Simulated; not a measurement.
**SiNi3: the effect of target pressure**

Crystal: SiNi3.

```
CELL_PARAMETERS angstrom
1.29280 0.74640 7.66199
-1.29280 0.74640 7.66199
0.00000 -1.49280 7.66199
ATOMIC_POSITIONS crystal
Ni 0.25473 0.25473 0.25473
Ni 0.50000 0.50000 0.50000
Ni 0.74527 0.74527 0.74527
Si 0.00000 0.00000 0.00000
```

The cell comes from a database or a generator and needn't be the stable form of this composition.

Alike in all runs:

```yaml
Program: an electronic-structure code
Task: relaxation of cell and atoms
Functional: PBEsol
Potentials_or_basis: built-in PAW
Cutoff: "420 eV (not typed: the program's choice for these potentials)"
k_mesh: 12 × 12 × 12
Occupations: fermi-dirac, width 0.05 eV
Spin: collinear spin, ferromagnetic start
Starting_moments: "[1.0, 1.0, 1.0, 0.0] μB"
```

Each run relaxes the cell or the atoms first.

```tsv
target pressure	relaxed volume (Å³/atom)	moment (μB)
0 GPa	10.74	0.37
2 GPa	10.64	0.33
5 GPa	?	?
10 GPa	10.28	0.00
20 GPa	9.91	0.00
30 GPa	9.60	0.00
```

What does the run with target pressure 5 GPa give?

Relaxed volume 10.49 Å³/atom; moment 0.24 μB.

Worked out: In Murnaghan's law V^(-B') rises as a straight line in P. The other rows fit best with B' = 4.3, V0 = 10.74 Å³/atom and B0 = 208 GPa, which gives 10.50 Å³/atom at 5 GPa, against the run's 10.49. A parabola through the other rows of the moment, of slope -0.0311 μB per GPa there, gives 0.20 μB, against the run's 0.24.

Caveats: the plane-wave basis is chosen anew once the cell has moved, so the energies of steps on either side of that aren't comparable; the PAW data sets come from PBE, with cores solved anew for the run's functional, which leaves a small shift of forces and pressure; the starting moments weren't kept (some runs).

Run times: 6 timed runs behind this (PBEsol cell relaxation; inputs of 4 atoms) took 1.9 to 2.7 min of wall time each (median 2.3 min), on 2 threads of Intel Xeon 6975P-C (Granite Rapids). Launch command: `dft run input.yaml --threads 2 --pin off --max-ram 5632MiB --backend cpu --events-out ev --progress --plain --runs-dir out`. The hosts were shared, so the times are rough. The program was a development build.
